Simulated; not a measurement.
Crystal: HfTe2.

```
Hf Te
1.0
     3.99240    0.00000    0.00000
    -1.99620    3.45752    0.00000
     0.00000    0.00000    7.03236
Hf Te
1 2
Cartesian
  0.0000 0.0000 0.0000
  1.9962 1.1525 5.2933
  0.0000 2.3050 1.7391
```

The cell is a database's computed one.

```yaml
Program: an electronic-structure code
Task: relaxation of cell and atoms
Functional: LDA
Potentials_or_basis: built-in PAW
Cutoff: "420 eV (not typed: the program's choice for these potentials)"
k_mesh: 8 × 8 × 4
Occupations: fermi-dirac, width 0.05 eV
Spin: no spin polarisation
Hubbard_terms: Hf d U = 3.5 eV
```

At the start: volume 32.36 Å³/atom.

Task: Where does the relaxation end?

Result: It ends after 6 steps and the volume is 30.22 Å³/atom (-6.6 %); space group P-3m1 (No. 164, to 0.05 Å).

Step by step:
```tsv
step	energy change (eV)	largest force (eV/Å)	volume (Å³)
1	0.0000	0.0025	97.07
2	-0.0285	0.0049	92.82
3	-0.0356	0.0729	89.19
4	-0.0380	0.0831	90.85
5	-0.0389	0.0094	90.65
6	-0.0377	0.0097	90.65
```

Final structure:
```
Hf Te
1.0
     4.00135    0.00000    0.00000
    -2.00067    3.46527    0.00000
     0.00000    0.00000    6.53759
Hf Te
1 2
Direct
  0.00000 0.00000 0.00000
  0.66667 0.33333 0.73624
  0.33333 0.66667 0.26376
```

Caveat: the plane-wave basis is chosen anew once the cell has moved, so the energies of steps on either side of that aren't comparable; the PAW data sets come from PBE, with cores solved anew for the run's functional, which leaves a small shift of forces and pressure; the U is typed as a test and isn't derived for this compound.

Timing: the LDA+U cell relaxation behind this (3 atoms in its input) needed 28 s of wall time on 2 threads of Arm Neoverse V1, with a peak memory of 0.51 GiB. Launch command: `dft run input.yaml --threads 2 --pin off --max-ram 5120MiB --backend cpu --events-out ev --progress --plain --runs-dir out`. The host was shared, and the program was a development build.
